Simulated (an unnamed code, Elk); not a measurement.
Convergence of YbS

```
Yb S
1.0
     0.00000    2.83850    2.83850
     2.83850    0.00000    2.83850
     2.83850    2.83850    0.00000
Yb S
1 1
Cartesian
  2.8385 2.8385 2.8385
  0.0000 0.0000 0.0000
```

Atom numbers follow the list: Yb1, S2.

The cell comes from COD entry 1538573, which wasn't checked; take it as a given geometry.

Semilocal functionals without a Hubbard term describe localised f shells poorly; where the shell is localised, the real material differs.

Spin–orbit coupling is left out, though it moves levels of the heavy atoms by tenths of an eV or more.

Sphere radii of the base run: Yb 2.77, S 2.17 bohr.

The calculation used DFT, PBE, all-electron APW+lo, Dirac cores, scalar-relativistic bands in Elk 11.2.3 with local patches.

Settings: a Γ-centred 9×9×9 k mesh, Fermi–Dirac smearing of 0.0272 eV, R·Kmax = 8 on the mean sphere radius, lmax = 10, no spin polarisation; Elk's stock basis has no local orbital for empty d or f shells, so empty levels can lie too high; the unnamed code's LAPW agrees with Elk's plain run of this crystal in finding no gap (where the two part, Elk's levels and gaps are left out). One setting is then changed at a time.

```tsv
k mesh	free energy less the base's (meV/atom)	Yb1 1s below the Fermi level (eV)	charge in the sphere of Yb1 (e)	loops	basis size at Γ
9×9×9 (base)	0.0	61166.81	68.318	22	208
2×2×2	371	61166.92	68.259	28	208
7×7×7	-0.9	61166.80	68.318	21	208
13×13×13	0.1	61166.81	68.318	22	208
```

Wall times with 2 atoms in the input: unnamed code, 28 s, on one thread (processor not recorded). The unnamed code was a development build.
